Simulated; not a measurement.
Runs of the program on BiO. It takes space group R3m (No. 160, trigonal). The conventional cell has a = 4.000 Å, b = 4.000 Å, c = 9.367 Å, α = 90.00°, β = 90.00°, γ = 120.00°. Bi (site symmetry 3m) has 4 O at 2.41 to 2.44 Å as nearest neighbours. Around O (site symmetry 3m) lie 4 Bi at 2.41 to 2.44 Å. The cell comes from a database or a generator and needn't be the stable form of this composition.

| level | cutoff (eV) | gap on the mesh (eV) | pressure (GPa) | relaxed volume (Å³/atom) |
| --- | --- | --- | --- | --- |
| r2SCAN | 500 | none | 0.0 | 20.99 |
| PBEsol | 420 | none | 0.0 | (b) |
| BLYP | 420 | none | 0.0 | 22.84 |
| RPBE | 420 | none | 0.0 | 22.38 |
| LDA | 420 | none | 0.0 | (a) |
| revPBE | 420 | none | 0.0 | 22.21 |

Alike in all rows: task relaxation of cell and atoms; potentials or basis built-in PAW; no spin polarisation; cell relaxed; k mesh 8 × 8 × 8; smearing fermi-dirac 0.05 eV.

Problem. Fill in the values left out.

Solution. (a) 20.33; (b) 20.87.

Caveats: the plane-wave basis is chosen anew once the cell has moved, so the energies of steps on either side of that aren't comparable; spin-orbit coupling is left out, which moves the levels of the heavy elements; an odd number of electrons without spin polarisation forces a metal; a magnetic or distorted state may lie lower; the PAW data sets come from PBE, with cores solved anew for the run's functional, which leaves a small shift of forces and pressure.

A k mesh can miss the band edges, and the runs leave out spin-orbit coupling on Bi.

A gap of «none» marks a metal or a gap under the smearing width.

Runs at the PBE level aren't shown here.

Wall-clock times with 2 atoms in the input: PBEsol cell relaxation, 16 s; LDA cell relaxation, 16 s; RPBE cell relaxation, 19 s; BLYP cell relaxation, 19 s; revPBE cell relaxation, 21 s; r2SCAN cell relaxation, 31 s. They ran on 2 threads of Arm Neoverse V2. Launch command: `dft run input.yaml --threads 2 --pin off --max-ram 5632MiB --backend cpu --events-out ev --progress --plain --runs-dir out`. The times give a sense of scale, and aren't a controlled comparison. The hosts were shared, and the program was a development build.
